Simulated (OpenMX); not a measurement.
Ga2O3 under changes of volume

One of the cells (10.441 Å³/atom); the others are scaled copies at fixed shape and fractional positions:

```
Ga O
1.0
     2.58793    1.46547    4.36517
    -2.35919    1.54186    4.21337
     0.18053   -3.38036    4.40910
Ga O
4 6
Direct
  0.32497 0.37031 0.35198
  0.14725 0.14440 0.13974
  0.64084 0.65814 0.63337
  0.84656 0.85934 0.85638
  0.55723 0.95958 0.24782
  0.24925 0.55421 0.94763
  0.95847 0.24755 0.54997
  0.44957 0.04090 0.75391
  0.74629 0.43623 0.08054
  0.07956 0.72935 0.43867
```

- Program: OpenMX 3.8.5
- Functional: PBE
- Potentials or basis: OpenMX 2013 PBE set, Ga7.0-s2p2d1, O6.0-s2p2, fixed grid of 56 × 56 × 63 points
- k mesh: 7 × 7 × 7
- Occupations: fermi-dirac, width 0.05 eV
- Spin: no spin polarisation

```csv
volume (Å³/atom),energy over the lowest point (meV/atom),gap on the mesh (eV),largest force (eV/Å)
9.814,?,?,?
10.023,33.69,1.61,6.594
10.232,17.36,1.41,6.177
10.441,6.68,1.22,5.786
10.650,1.05,1.03,5.420
10.858,0.00,0.86,5.076
11.067,3.06,0.69,4.752
```

What does the run at 9.814 Å³/atom give?

Energy over the lowest point 56.32 meV/atom; gap on the mesh 1.82 eV; largest force 7.041 eV/Å.

Worked out: A Birch-Murnaghan fit of order 3 (a polynomial in V^(-2/3)) to the other rows has its minimum at 10.80 Å³/atom with B0 = V·E''(V) = 168 GPa and B' = 4.3 at fixed shape and positions, which overstates the stiffness. It gives 56.27 meV/atom at 9.814 Å³/atom, against the run's 56.32. A straight line through the other rows of the gap, of slope -9.29 eV per unit of ln V, extrapolates to 1.80 eV, against the run's 1.82.

Energies are extrapolated to zero smearing.

Caveats: the basis has few d functions beyond the semicore shells, which can make volumes several per cent too large; an odd mesh through Γ misses points on the zone boundary, where band edges often lie; the basis of atomic orbitals isn't converged, which shifts pressures, moduli and gaps; forces of over 1 eV/Å show positions far from the minimum, so gaps and moduli don't describe the material at rest. Spin-orbit coupling on Ga is left out.

Cost: 7 timed runs behind this (PBE single point; inputs of 10 atoms) took 4.5 to 5 min of wall time each (median 4.6 min), on one thread of Arm Neoverse V2. Launch command: `openmx Ga2O3.dat -nt 1 > Ga2O3.std`. The hosts were shared with other jobs.
